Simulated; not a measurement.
**Al: a listed cell, distorted in several ways**

A set of self-consistent runs on Al under further strains and shifts, swapped elements, distortions that keep the symmetry, to map its energy surface near the listed cell.

Method: DFT PBE, scalar-relativistic, plane waves, PAW.

1 further run of the same task is left out (set aside as unsound or not needed).

## (1) The structure to begin with

The structure is cubic, space group Fm-3m (No. 225). The conventional cell has a = 4.048 Å, b = 4.048 Å, c = 4.048 Å, α = 90.00°, β = 90.00°, γ = 90.00°. Around Al (site symmetry m-3m) lie 12 Al at 2.86 Å.

As a file:

```cif
data_structure
_symmetry_space_group_name_H-M 'Fm-3m'
_symmetry_Int_Tables_number 225
_cell_length_a 4.0480
_cell_length_b 4.0480
_cell_length_c 4.0480
_cell_angle_alpha 90.000
_cell_angle_beta 90.000
_cell_angle_gamma 90.000
_cell_volume 66.33
loop_
_atom_site_label
_atom_site_type_symbol
_atom_site_symmetry_multiplicity
_atom_site_Wyckoff_symbol
_atom_site_fract_x
_atom_site_fract_y
_atom_site_fract_z
_atom_site_occupancy
Al1 Al 4 a 0.00000 0.00000 0.00000 1
```

The structure comes from the Crystallography Open Database.

## (2) One element swapped, cell strained: Al → In, first probe

The change: In takes all sites of Al, and lengths are scaled by 1.104 as a first guess of the size; strain xx, yy, zz, yz, xz, xy = +3.4, +3.4, +3.4, +0.0, +0.0, +0.0 %.

The input, input.yaml:

```yaml
crystal:
  lattice:
    - [0.0, 2.3103428605, 2.3103428605]
    - [2.3103428605, 0.0, 2.3103428605]
    - [2.3103428605, 2.3103428605, 0.0]
  atoms:
    - { symbol: In, position: [0.0, 0.0, 0.0] }
basis:
  ecutwfc: 420
kpoints:
  mp_grid: { grid: [6, 6, 6] }
hamiltonian:
  xc: pbe
scf:
  occupations: { method: gaussian, width: 0.1 }
output:
  forces: true
  stress: true
  eigenvalues: true
```

Standard output, shortened:

```text
Warning: RAYON_NUM_THREADS=1 ignored (pool sized by the plan → 1); use --threads N
[...]
Pseudopotentials: kind: paw
Pseudopotential: In, paw, valence charge 13, recommended cutoff 420 eV (normal), In.paw
Functional definition: PBE
[...]
Crystal: 1 atoms, lattice volume = 24.664 Å³
Basis set: ecut = 420 eV, 531 PW (Γ), exchange–correlation on 48×48×48 points (8 copies of the dense FFT grid, shifted against one another)
Bands: 11, of which v1, the nominal top of the filled ones, is band 7 counted from 1 (6 counted from 0)
Symmetry: 48 space group operations
Space group: Fm-3m (ITA 225), of the structure as read, at distance tolerance 2.9e-5 Å
k-points: 16 of 216
[...]
SCF iter   1: F=—  HF=-5597.847997 eV  |F-HF|=—  |Δ(HF+E_count)|=         —  Δρ=2.05e-3  dr2=7.85e-4  ethr=1.77e-3  ⟨swp⟩=4.9  Hψ=1030  notcnv=0
[...]
SCF iter   6: F=-5597.847581 eV  HF=-5597.847581 eV  |F-HF|=7.55e-11  |Δ(HF+E_count)|=  5.73e-11  Δρ=4.82e-7  dr2=5.03e-11  ethr=3.96e-11  ⟨swp⟩=3.1  Hψ=641  notcnv=0
[...]
SCF converged after 6 iterations
Free energy (F): -5597.847581 eV
[...]
E sigma→0 (E₀):  -5597.846048 eV
Entropy (-TS):   -0.003066 eV (-3.066 meV/atom)
Fermi energy:    11.044735 eV
[...]
--- Forces (eV/Å), atoms counted from 1 ---
  atom   1  In    -0.00000000    -0.00000000     0.00000000
[...]
--- Stress (GPa, compression-positive) ---
        3.942660       0.000000      -0.000000
       -0.000000       3.942660       0.000000
       -0.000000      -0.000000       3.942660
  P = ⅓ Tr σ = 3.9427 GPa (39.427 kbar)
--- Band table (eV; the first three rows and the last of 16) ---
  k-point 0: bands = ["-3.6152", "-3.6152", "-3.6152", "-3.4142", "-3.4142", "1.1428", "22.2210", "22.2210", "22.2210", "22.7252", "25.5849"]
[...]
```

It took 0.4 s on 1 thread of an x86-64 CPU, shared host; peak memory 0.31 GiB.

## (3) Substitution of an element, cell strained: Al → In

input.yaml: that of step 2 with these lines changed.

```diff
@@ -10,3 +10,3 @@
 kpoints:
-  mp_grid: { grid: [6, 6, 6] }
+  mp_grid: { grid: [16, 16, 16] }
 hamiltonian:
```

Standard output, shortened:

```text
Warning: RAYON_NUM_THREADS=1 ignored (pool sized by the plan → 1); use --threads N
[...]
[... 3 set-up lines as earlier in the session ...]
[...]
Crystal: 1 atoms, lattice volume = 24.664 Å³
Basis set: ecut = 420 eV, 531 PW (Γ), exchange–correlation on 48×48×48 points (8 copies of the dense FFT grid, shifted against one another)
Bands: 11, of which v1, the nominal top of the filled ones, is band 7 counted from 1 (6 counted from 0)
[... 2 set-up lines as earlier in the session ...]
k-points: 145 of 4096
[...]
SCF iter   1: F=—  HF=-5597.805035 eV  |F-HF|=—  |Δ(HF+E_count)|=         —  Δρ=8.05e-4  dr2=1.33e-4  ethr=1.77e-3  ⟨swp⟩=4.9  Hψ=9398  notcnv=0
[...]
SCF iter   7: F=-5597.804640 eV  HF=-5597.804640 eV  |F-HF|=2.67e-8  |Δ(HF+E_count)|=   2.34e-7  Δρ=1.23e-5  dr2=2.13e-8  ethr=7.69e-10  ⟨swp⟩=4.5  Hψ=6486  notcnv=0
[...]
SCF converged after 7 iterations
Free energy (F): -5597.804640 eV
[...]
E sigma→0 (E₀):  -5597.803214 eV
Entropy (-TS):   -0.002851 eV (-2.851 meV/atom)
Fermi energy:    11.150161 eV
[...]
--- Forces (eV/Å), atoms counted from 1 ---
  atom   1  In    -0.00000000    -0.00000000     0.00000000
[...]
--- Stress (GPa, compression-positive) ---
        5.116530       0.000000      -0.000000
       -0.000000       5.116530       0.000000
        0.000000      -0.000000       5.116530
  P = ⅓ Tr σ = 5.1165 GPa (51.165 kbar)
--- Band table (eV; the first three rows and the last of 145) ---
  k-point 0: bands = ["-3.5910", "-3.5910", "-3.5910", "-3.3896", "-3.3896", "1.1500", "22.2275", "22.2275", "22.2275", "22.7339", "25.5929"]
[...]
```

It took 1.8 s on 1 thread of an x86-64 CPU, shared host; peak memory 0.38 GiB.

## (4) A distortion that keeps the symmetry

The change: strain xx, yy, zz, yz, xz, xy = -0.2, -0.2, -0.2, +0.0, +0.0, +0.0 %.

The input, input.yaml:

```yaml
crystal:
  lattice:
    - [0.0, 2.020235637, 2.020235637]
    - [2.020235637, 0.0, 2.020235637]
    - [2.020235637, 2.020235637, 0.0]
  atoms:
    - { symbol: Al, position: [0.0, 0.0, 0.0] }
basis:
  ecutwfc: 420
kpoints:
  mp_grid: { grid: [18, 18, 18] }
hamiltonian:
  xc: pbe
scf:
  occupations: { method: gaussian, width: 0.1 }
output:
  forces: true
  stress: true
  eigenvalues: true
```

Standard output, shortened:

```text
Warning: RAYON_NUM_THREADS=1 ignored (pool sized by the plan → 1); use --threads N
[...]
[... 1 set-up line as earlier in the session ...]
Pseudopotential: Al, paw, valence charge 3, recommended cutoff 420 eV (normal), Al.paw
[... 1 set-up line as earlier in the session ...]
[...]
Crystal: 1 atoms, lattice volume = 16.491 Å³
Basis set: ecut = 420 eV, 331 PW (Γ), exchange–correlation on 40×40×40 points (8 copies of the dense FFT grid, shifted against one another)
Bands: 6, of which v1, the nominal top of the filled ones, is band 2 counted from 1 (1 counted from 0)
[... 1 set-up line as earlier in the session ...]
Space group: Fm-3m (ITA 225), of the structure as read, at distance tolerance 2.5e-5 Å
k-points: 195 of 5832
[...]
SCF iter   1: F=—  HF=-537.501049 eV  |F-HF|=—  |Δ(HF+E_count)|=         —  Δρ=4.66e-4  dr2=1.07e-5  ethr=1.77e-3  ⟨swp⟩=4.7  Hψ=9897  notcnv=0
[...]
SCF iter   6: F=-537.501102 eV  HF=-537.501102 eV  |F-HF|=9.09e-13  |Δ(HF+E_count)|=  7.73e-12  Δρ=1.05e-7  dr2=2.10e-12  ethr=1.33e-12  ⟨swp⟩=2.1  Hψ=3903  notcnv=0
[...]
SCF converged after 6 iterations
Free energy (F): -537.501102 eV
[...]
E sigma→0 (E₀):  -537.499638 eV
Entropy (-TS):   -0.002928 eV (-2.928 meV/atom)
Fermi energy:    7.939577 eV
[...]
--- Forces (eV/Å), atoms counted from 1 ---
  atom   1  Al    -0.00000000    -0.00000000     0.00000000
[...]
--- Stress (GPa, compression-positive) ---
        0.051455      -0.000000      -0.000000
       -0.000000       0.051455       0.000000
       -0.000000       0.000000       0.051455
  P = ⅓ Tr σ = 0.0515 GPa (0.515 kbar)
--- Band table (eV; the first three rows and the last of 195) ---
  k-point 0: bands = ["-3.1808", "20.4752", "20.4752", "20.4752", "22.0735", "22.0735"]
[...]
```

Wall time 0.87 s (1 thread of an x86-64 CPU, shared host); peak memory 0.32 GiB.

## (5) A distortion of lower symmetry

What differs from the listed cell: strain xx, yy, zz, yz, xz, xy = +1.9, +1.9, -4.1, -1.4, +1.4, -2.8 %.

The input, input.yaml:

```yaml
crystal:
  lattice:
    - [-0.0275666076, 2.034302298, 1.912863498]
    - [2.0906094216, -0.0838737312, 1.9691706216]
    - [2.0067356904, 2.0067356904, 0.0]
  atoms:
    - { symbol: Al, position: [0.0, 0.0, 0.0] }
basis:
  ecutwfc: 420
kpoints:
  mp_grid: { grid: [16, 16, 16] }
hamiltonian:
  xc: pbe
scf:
  occupations: { method: gaussian, width: 0.1 }
output:
  forces: true
  stress: true
  eigenvalues: true
```

Standard output, shortened:

```text
Warning: RAYON_NUM_THREADS=1 ignored (pool sized by the plan → 1); use --threads N
[...]
[... 3 set-up lines as earlier in the session ...]
[...]
Crystal: 1 atoms, lattice volume = 16.495 Å³
Basis set: ecut = 420 eV, 327 PW (Γ), exchange–correlation on 40×40×40 points (8 copies of the dense FFT grid, shifted against one another)
Bands: 6, of which v1, the nominal top of the filled ones, is band 2 counted from 1 (1 counted from 0)
Symmetry: 4 space group operations
Space group: C2/m (ITA 12), of the structure as read, at distance tolerance 2.5e-5 Å
k-points: 1098 of 4096
[...]
SCF iter   1: F=—  HF=-537.491189 eV  |F-HF|=—  |Δ(HF+E_count)|=         —  Δρ=5.90e-4  dr2=3.87e-5  ethr=1.77e-3  ⟨swp⟩=4.6  Hψ=56268  notcnv=0
[...]
SCF iter   6: F=-537.491228 eV  HF=-537.491228 eV  |F-HF|=0.00e0  |Δ(HF+E_count)|=  9.09e-13  Δρ=1.30e-8  dr2=2.78e-14  ethr=1.00e-12  ⟨swp⟩=2.0  Hψ=21172  notcnv=0
[...]
SCF converged after 6 iterations
Free energy (F): -537.491228 eV
[...]
E sigma→0 (E₀):  -537.490212 eV
Entropy (-TS):   -0.002031 eV (-2.031 meV/atom)
Fermi energy:    7.930590 eV
[...]
--- Forces (eV/Å), atoms counted from 1 ---
  atom   1  Al     0.00000000     0.00000000     0.00000000
[...]
--- Stress (GPa, compression-positive) ---
       -0.328390       1.108755      -1.407899
        1.108755      -0.328390       1.407899
       -1.407899       1.407899       2.484627
  P = ⅓ Tr σ = 0.6093 GPa (6.093 kbar)
--- Band table (eV; the first three rows and the last of 1098) ---
  k-point 0: bands = ["-3.1842", "19.2609", "20.5808", "21.1172", "21.1301", "22.3660"]
[...]
```

It took 4.6 s on 1 thread of an x86-64 CPU, shared host; peak memory 0.47 GiB.

## (6) A distortion of lower symmetry

Against the listed cell: strain xx, yy, zz, yz, xz, xy = -0.3, -6.3, -0.3, +0.0, +0.0, +0.0 %.

input.yaml: that of step 5 with these lines changed.

```diff
@@ -2,5 +2,5 @@
   lattice:
-    - [-0.0275666076, 2.034302298, 1.912863498]
-    - [2.0906094216, -0.0838737312, 1.9691706216]
-    - [2.0067356904, 2.0067356904, 0.0]
+    - [0.0, 1.8955179894, 2.0169567894]
+    - [2.0169567894, 0.0, 2.0169567894]
+    - [2.0169567894, 1.8955179894, 0.0]
   atoms:
```

Standard output, shortened:

```text
Warning: RAYON_NUM_THREADS=1 ignored (pool sized by the plan → 1); use --threads N
[...]
[... 3 set-up lines as earlier in the session ...]
[...]
Crystal: 1 atoms, lattice volume = 15.422 Å³
Basis set: ecut = 420 eV, 315 PW (Γ), exchange–correlation on 40×40×40 points (8 copies of the dense FFT grid, shifted against one another)
Bands: 6, of which v1, the nominal top of the filled ones, is band 2 counted from 1 (1 counted from 0)
Symmetry: 16 space group operations
Space group: I4/mmm (ITA 139), of the structure as read, at distance tolerance 2.5e-5 Å
k-points: 349 of 4096
[...]
SCF iter   1: F=—  HF=-537.475926 eV  |F-HF|=—  |Δ(HF+E_count)|=         —  Δρ=7.23e-4  dr2=5.14e-5  ethr=1.77e-3  ⟨swp⟩=4.8  Hψ=17996  notcnv=0
[...]
SCF iter   6: F=-537.475945 eV  HF=-537.475945 eV  |F-HF|=1.14e-13  |Δ(HF+E_count)|=  1.14e-13  Δρ=1.57e-8  dr2=4.09e-14  ethr=1.00e-12  ⟨swp⟩=2.1  Hψ=6916  notcnv=0
[...]
SCF converged after 6 iterations
Free energy (F): -537.475945 eV
[...]
E sigma→0 (E₀):  -537.474716 eV
Entropy (-TS):   -0.002457 eV (-2.457 meV/atom)
Fermi energy:    8.651564 eV
[...]
--- Forces (eV/Å), atoms counted from 1 ---
  atom   1  Al    -0.00000000     0.00000000    -0.00000000
[...]
--- Stress (GPa, compression-positive) ---
        4.900843       0.000000       0.000000
        0.000000       9.716654       0.000000
        0.000000       0.000000       4.900843
  P = ⅓ Tr σ = 6.5061 GPa (65.061 kbar)
--- Band table (eV; the first three rows and the last of 349) ---
  k-point 0: bands = ["-2.9352", "21.3861", "21.3861", "22.0665", "23.5790", "23.7942"]
[...]
```

Wall time 1.5 s (1 thread of an x86-64 CPU, shared host); peak memory 0.35 GiB.

(Continued in part 2 of 2.)
